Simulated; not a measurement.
A surface is cut from this relaxed crystal of SnAu:

```cif
data_structure
_symmetry_space_group_name_H-M 'P6_3/mmc'
_symmetry_Int_Tables_number 194
_cell_length_a 4.4142
_cell_length_b 4.4142
_cell_length_c 5.6698
_cell_angle_alpha 90.000
_cell_angle_beta 90.000
_cell_angle_gamma 120.000
_cell_volume 95.68
loop_
_atom_site_label
_atom_site_type_symbol
_atom_site_symmetry_multiplicity
_atom_site_Wyckoff_symbol
_atom_site_fract_x
_atom_site_fract_y
_atom_site_fract_z
_atom_site_occupancy
Sn1 Sn 2 c 0.33333 0.66667 0.25000 1
Au1 Au 2 a 0.00000 0.00000 0.00000 1
```

Miller indices refer to the conventional cell of P6_3/mmc (No. 194), a = 4.414 Å, b = 4.414 Å, c = 5.670 Å, α = 90.00°, β = 90.00°, γ = 120.00°.

The (100) slab of 9 planes, 10.2 Å thick with 15 Å of vacuum as cut; outer planes Sn (top) and Sn (bottom).

All numbers below come from DFT PBE, scalar-relativistic, plane waves, PAW. Cutoff 420 eV; k points 8×6×1 on the computed 12-atom cell (Γ-centred); Gaussian smearing, width 0.10 eV; no spin polarisation. The cell repeats along c with a dipole correction in the vacuum.

The slab's inner planes relax by over 3 % too, so it holds no bulk-like region.

Results for the relaxed slab:

| Item | Value |
| --- | --- |
| Surface energy (mean of both faces) | 0.55 J/m² |
| Work function | 4.28 eV |

Relaxation lowers the energy by 0.051 J/m² a face; the largest move is 0.246 Å.

```csv
plane (bottom to top),atoms,"spacing to next, bulk (Å)",relaxed (Å),change (%)
1,Sn,1.274,1.121,-12.0
2,Au2,1.274,1.117,-12.4
3,Sn,1.274,1.423,+11.7
4,Sn,1.274,1.190,-6.6
5,Au2,1.274,1.190,-6.6
6,Sn,1.274,1.423,+11.7
7,Sn,1.274,1.117,-12.4
8,Au2,1.274,1.121,-12.0
9,Sn,,,
```

With no bulk-like middle, the error of these values can't be bounded. Other terminations of this plane can be more stable.

Spin-orbit coupling is left out, which matters for the bands of heavy elements.

Worked out: the slab's 12 atoms lie 1.732 eV above the same atoms in the bulk. Shared over two faces of 25.03 Å² this is 34.6 meV/Å², and 1 eV/Å² is 16.02 J/m², which gives 0.55 J/m².

The relaxation groups the planes into Sn–Au₂–Sn trilayers: every spacing inside a trilayer shrinks, while both Sn–Sn spacings between them widen by 11.7 %. The cut passes between two Sn planes and severs the Au–Sn bonds that reach across that gap. The outer trilayers probably compensate by strengthening their remaining Au–Sn bonds, which loosens their hold on the middle trilayer; that one contracts too, but only by 6.6 %. Because these bonds run obliquely to the surface normal, the change in plane spacing overstates the change in bond length unless the atoms also shift sideways, and the modest energy gain fits such a soft distortion.

The work function of 4.28 eV lies much nearer to that of elemental tin than to that of gold, as expected for a Sn-terminated face. Electron transfer towards the more electronegative Au beneath would leave the outer Sn slightly positive and lower the barrier further. A single facet says nothing about the equilibrium crystal shape.

Wall times, where recorded: PBE cell relaxation (4 atoms), 24 s; PBE single point (2 runs, 4 to 12 atoms), 6.9 to 57 s each; PBE relaxation (12 atoms), 3.7 min. They ran on 4 threads of Arm Neoverse V2. Launch command: `dft run input.yaml --threads 4 --pin off --max-ram 9216MiB --backend cpu --events-out ev --progress --plain --runs-dir out`. The times give a sense of scale, and aren't a controlled comparison. The hosts were shared with other jobs. The program was a development build.
